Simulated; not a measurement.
**BeO: stress in a strained cell**

Aim: deform BeO (z strained by -1 % at fixed volume) and compute stress, forces and field gradients with LAPW, PAW and all-electron datasets made for the crystal.

Computed with an electronic-structure code (DFT r²SCAN, scalar-relativistic, unless a step's input says otherwise).

### Step 1. The system as given

Symmetry: P6_3mc, No. 186, hexagonal system. The conventional cell has a = 2.694 Å, b = 2.694 Å, c = 4.376 Å, α = 90.00°, β = 90.00°, γ = 120.00°. Around Be (site symmetry 3m) lie 4 O at 1.65 Å. Around O (site symmetry 3m) lie 4 Be at 1.65 Å.

Structure file:

```xyz
4
Lattice="2.6943 0.0000 0.0000 -1.3471 2.3333 0.0000 0.0000 0.0000 4.3760" Properties=species:S:1:pos:R:3 pbc="T T T"
Be    0.0000    1.5555    0.0007
Be    1.3471    0.7778    2.1887
O     0.0000    1.5555    1.6512
O     1.3471    0.7778    3.8393
```

Atoms are numbered in the order of the input: Be1, Be2, O3, O4.

### Step 2. The deformed structure

Space group P6_3mc before, P6_3mc after.

### Step 3. LAPW, all electrons

File input.yaml:

```yaml
crystal:
  lattice:
    - [2.7078499798, 0.0, 0.0]
    - [-1.3539249899, 2.3450668721, 0.0]
    - [0.0, 0.0, 4.3322587011]
  atoms:
    - { symbol: Be, position: [0.3333333333, 0.6666666667, 0.00016017] }
    - { symbol: Be, position: [0.6666666667, 0.3333333333, 0.50016017] }
    - { symbol: O, position: [0.3333333333, 0.6666666667, 0.37733983] }
    - { symbol: O, position: [0.6666666667, 0.3333333333, 0.87733983] }
kpoints:
  mp_grid: { grid: [13, 13, 7] }
scf:
  occupations: { method: fermi_dirac, width: 0.03 }
hamiltonian:
  xc: r2scan
  pseudopotentials: { kind: all_electron, lapw: { basis_error: 0.001 } }
output:
  forces: true
  stress: true
  eigenvalues: true
```

Command:

```bash
$ dft run input.yaml --threads 1 --pin off --max-ram 4096MiB --backend cpu --events-out ev --progress --plain --runs-dir out
```

The program printed, shortened:

```text
LAPW: plane waves up to 10.556 Å⁻¹, error target 1.0e-3 eV per atom; small_component_spin mean_spin; Be in spheres of 0.743 Å, 4 of its electrons in bands, Dirac shells []; O in spheres of 0.891 Å, 8 of its electrons in bands, Dirac shells []
[...]
Pseudopotentials: kind: all_electron
Pseudopotential: Be, LAPW, valence charge 4, Koelling and Harmon's equation, gaussian nucleus
Pseudopotential: O, LAPW, valence charge 8, Koelling and Harmon's equation, gaussian nucleus
Functional definition: r2SCAN
[...]
Crystal: 4 atoms, lattice volume = 27.510 Å³
Basis set: ecut = 424.5095798225985 eV, 549 PW (Γ), exchange–correlation at level 3
Bands: 16, of which v1, the nominal top of the filled ones, is band 12 counted from 1 (11 counted from 0)
Symmetry: 12 space group operations
Space group: P63mc (ITA 186), of the structure as read, at distance tolerance 3.0e-5 Å
k-points: 84 of 1183 (time reversal used)
[...]
SCF iter   1: F=—  HF=-4912.099762 eV  |F-HF|=—  |Δ(HF+E_count)|=         —  Δρ=1.29e-1  dr2=4.10e0  dr2_τ=1.59e0  ethr=1.71e-2  ⟨swp⟩=2.0  Hψ=10195  notcnv=0
[...]
the basis was enlarged: its passes take 701.8 KiB over the memory plan, 1 of 1 planned eigensolver slots
[...]
SCF iter   7: F=-4910.798675 eV  HF=-4910.798675 eV  |F-HF|=6.87e-10  |Δ(HF+E_count)|=   1.12e-7  Δρ=2.48e-6  dr2=1.36e-9  dr2_τ=1.50e-10  ethr=9.71e-10  ⟨swp⟩=2.7  Hψ=3939  notcnv=0
[...]
the search or the solves at the SCF's close seem to have found levels that the self-consistency loop had missed (the run counts 1). By its estimate they hold under 1e-12 electrons; where the run keeps them, the occupations were computed again with them
SCF converged after 7 iterations
Free energy (F): -4910.798675 eV
[...]
E sigma→0 (E₀):  -4910.798675 eV
Fermi energy:    10.181347 eV
[...]
--- Forces (eV/Å), atoms counted from 1 ---
  atom   1  Be     0.00000000    -0.00000000    -0.09186987
  atom   2  Be     0.00000000     0.00000000    -0.09186987
  atom   3  O     -0.00000000    -0.00000000     0.09187652
  atom   4  O      0.00000000     0.00000000     0.09187652
[...]
--- Stress (GPa, compression-positive) ---
       -2.962965       0.000000       0.000000
        0.000000      -2.962965      -0.000000
        0.000000       0.000000       3.840363
  P = ⅓ Tr σ = -0.6952 GPa (-6.952 kbar)
--- Band table (eV; the first three rows and the last of 84) ---
  k-point 0: bands = ["-502.4532", "-502.4532", "-92.8400", "-92.8369", "-13.8157", "-11.9588", "-0.4244", "4.7995", "4.7995", "5.8443", "5.8443", "5.9223", "14.4146", "18.4977", "21.3266", "21.3266"]
[...]
```

It took 52 s on 1 thread of Arm Neoverse N1, shared host; peak memory 0.4 GiB.

Read from it: pressure -0.70 GPa; gap on the k mesh 8.49 eV (an odd mesh misses the zone boundary); largest force 0.092 eV/Å.

### Step 4. Frozen-core PAW

input.yaml: that of step 3 with these lines changed.

```diff
@@ -16,3 +16,3 @@
   xc: r2scan
-  pseudopotentials: { kind: all_electron, lapw: { basis_error: 0.001 } }
+  pseudopotentials: { kind: paw }
 output:
@@ -21 +21,2 @@
   eigenvalues: true
+  efg: { contact_densities: true }
```

Command:

```bash
$ dft run input.yaml --threads 1 --pin off --max-ram 4096MiB --backend cpu --events-out ev --progress --plain --runs-dir out
```

The program printed, shortened:

```text
[...]
Pseudopotentials: kind: paw
Pseudopotential: Be, paw, valence charge 2, recommended cutoff 500 eV (meta_gga)
Pseudopotential: O, paw, valence charge 6, recommended cutoff 500 eV (meta_gga)
Functional definition: r2SCAN
[...]
Crystal: 4 atoms, lattice volume = 27.510 Å³
Basis set: ecut = 500 eV, 687 PW (Γ), exchange–correlation on 80×80×128 points (64 copies of the dense FFT grid, shifted against one another)
Bands: 12, of which v1, the nominal top of the filled ones, is band 8 counted from 1 (7 counted from 0)
Symmetry: 12 space group operations
Space group: P63mc (ITA 186), of the structure as read, at distance tolerance 3.0e-5 Å
k-points: 84 of 1183 (time reversal used)
[...]
SCF iter   1: F=—  HF=-1330.272742 eV  |F-HF|=—  |Δ(HF+E_count)|=         —  Δρ=8.88e-3  dr2=1.96e-2  dr2_τ=2.62e-1  ethr=1.77e-3  ⟨swp⟩=6.1  Hψ=6441  notcnv=0
[...]
       -0.000000      -3.140217       0.000000
        0.000000       0.000000       3.672892
  P = ⅓ Tr σ = -0.8692 GPa (-8.692 kbar)
--- PAW observables at the nuclei: V_zz in 10²¹ V/m², potentials from the cell's mean, atoms counted from 1 ---
  atom   1  Be V_zz =    -0.011399   η = 0.0000   by run symmetry: allowed
            electrostatic potential = -243.338442 V   contact ρ = 237.708148 e/Å³
  atom   2  Be V_zz =    -0.011399   η = 0.0000   by run symmetry: allowed
            electrostatic potential = -243.338442 V   contact ρ = 237.708148 e/Å³
  atom   3  O  V_zz =    -0.214081   η = 0.0000   by run symmetry: allowed
            electrostatic potential = -622.622492 V   contact ρ = 2148.397468 e/Å³
  atom   4  O  V_zz =    -0.214081   η = 0.0000   by run symmetry: allowed
            electrostatic potential = -622.622492 V   contact ρ = 2148.397468 e/Å³
--- Band table (eV; the first three rows and the last of 84) ---
  k-point 0: bands = ["-14.1497", "-12.2899", "-0.7561", "4.4677", "4.4677", "5.5128", "5.5128", "5.5909", "14.0786", "18.1677", "20.9990", "20.9990"]
[...]
```

Run time: 12 s. Hardware: 1 thread of Arm Neoverse N1, shared host; peak memory 0.38 GiB.

In short: pressure -0.87 GPa; gap on the k mesh 8.49 eV (an odd mesh misses the zone boundary); largest force 0.092 eV/Å; Vzz Be1 -0.01 (η = 0.00), O3 -0.21 (η = 0.00) (10²¹ V/m²).

### Step 5. Datasets made for this crystal

input.yaml: that of step 4 with these lines changed.

```diff
@@ -16,3 +16,3 @@
   xc: r2scan
-  pseudopotentials: { kind: paw }
+  pseudopotentials: { kind: all_electron, datasets: crystal }
 output:
```

Command:

```bash
$ dft run input.yaml --threads 1 --pin off --max-ram 4096MiB --backend cpu --events-out ev --progress --plain --runs-dir out
```

The program printed, shortened:

```text
[...]
Pseudopotentials: kind: all_electron
Pseudopotential: Be, paw, valence charge 4, recommended cutoff 520 eV (normal), Koelling and Harmon's equation, gaussian nucleus
Pseudopotential: O, paw, valence charge 6, recommended cutoff 520 eV (normal), Koelling and Harmon's equation, gaussian nucleus
Functional definition: r2SCAN
[...]
Crystal: 4 atoms, lattice volume = 27.510 Å³
Basis set: ecut = 520 eV, 725 PW (Γ), exchange–correlation on 81×81×135 points (27 copies of the dense FFT grid, shifted against one another)
Bands: 14, of which v1, the nominal top of the filled ones, is band 10 counted from 1 (9 counted from 0)
Symmetry: 12 space group operations
Space group: P63mc (ITA 186), of the structure as read, at distance tolerance 3.0e-5 Å
k-points: 84 of 1183 (time reversal used)
[...]
        0.000000       0.000000       3.847689
  P = ⅓ Tr σ = -0.6848 GPa (-6.848 kbar)
--- PAW observables at the nuclei: V_zz in 10²¹ V/m², potentials from the cell's mean, atoms counted from 1 ---
  atom   1  Be V_zz =    -0.014892   η = 0.0000   by run symmetry: allowed
            electrostatic potential = -243.748130 V   contact ρ = 237.726990 e/Å³
  atom   2  Be V_zz =    -0.014892   η = 0.0000   by run symmetry: allowed
            electrostatic potential = -243.748130 V   contact ρ = 237.726990 e/Å³
  atom   3  O  V_zz =    -0.203348   η = 0.0000   by run symmetry: allowed
            electrostatic potential = -622.866912 V   contact ρ = 2148.582595 e/Å³
  atom   4  O  V_zz =    -0.203348   η = 0.0000   by run symmetry: allowed
            electrostatic potential = -622.866912 V   contact ρ = 2148.582595 e/Å³
--- Band table (eV; the first three rows and the last of 84) ---
  k-point 0: bands = ["-92.8407", "-92.8376", "-13.8155", "-11.9587", "-0.4241", "4.7996", "4.7996", "5.8444", "5.8444", "5.9225", "14.4150", "18.4983"]
[...]
```

It took 64 s on 1 thread of Arm Neoverse N1, shared host; peak memory 0.73 GiB.

This run gives: pressure -0.68 GPa; gap on the k mesh 8.49 eV (an odd mesh misses the zone boundary); largest force 0.092 eV/Å; Vzz Be1 -0.01 (η = 0.00), O3 -0.20 (η = 0.00) (10²¹ V/m²).

### Step 6. Stress and forces compared

Stress (GPa, compression positive):

```csv
method,xx,yy,zz,yz,xz,xy
LAPW,-2.96,-2.96,3.84,0.00,0.00,0.00
PAW,-3.14,-3.14,3.67,0.00,0.00,0.00
crystal datasets,-2.95,-2.95,3.85,0.00,0.00,0.00
```

Forces (eV/Å):

```csv
atom,LAPW x,LAPW y,LAPW z,PAW x,PAW y,PAW z,crystal datasets x,crystal datasets y,crystal datasets z
Be1,0.000,0.000,-0.092,0.000,0.000,-0.092,0.000,0.000,-0.092
Be2,0.000,0.000,-0.092,0.000,0.000,-0.092,0.000,0.000,-0.092
O3,0.000,0.000,0.092,0.000,0.000,0.092,0.000,0.000,0.092
O4,0.000,0.000,0.092,0.000,0.000,0.092,0.000,0.000,0.092
```

```
          method  pressure (GPa)  gap on the k mesh (eV)  largest force (eV/Å)  Vzz Be1 (10²¹ V/m²)  Vzz O3 (10²¹ V/m²)  SCF cycles  time
            LAPW           -0.70                    8.49                 0.092                    –                   –           7  52 s
             PAW           -0.87                    8.49                 0.092                -0.01               -0.21           7  12 s
crystal datasets           -0.68                    8.49                 0.092                -0.01               -0.20           8  64 s
```

### Step 7. Summary of results

| quantity | value |
| --- | --- |
| pressure | LAPW -0.70, PAW -0.87, crystal datasets -0.68 GPa |
| largest shear or deviatoric stress (LAPW) | 4.54 GPa |

What this shows: The largest part of the stress beyond the pressure is 4.54 GPa in size, in the zz component; the atoms are carried along and not relaxed. PAW: stress within 0.18 GPa of LAPW, forces within 1 meV/Å. Crystal datasets: stress within 0.01 GPa of LAPW, forces within 1 meV/Å.
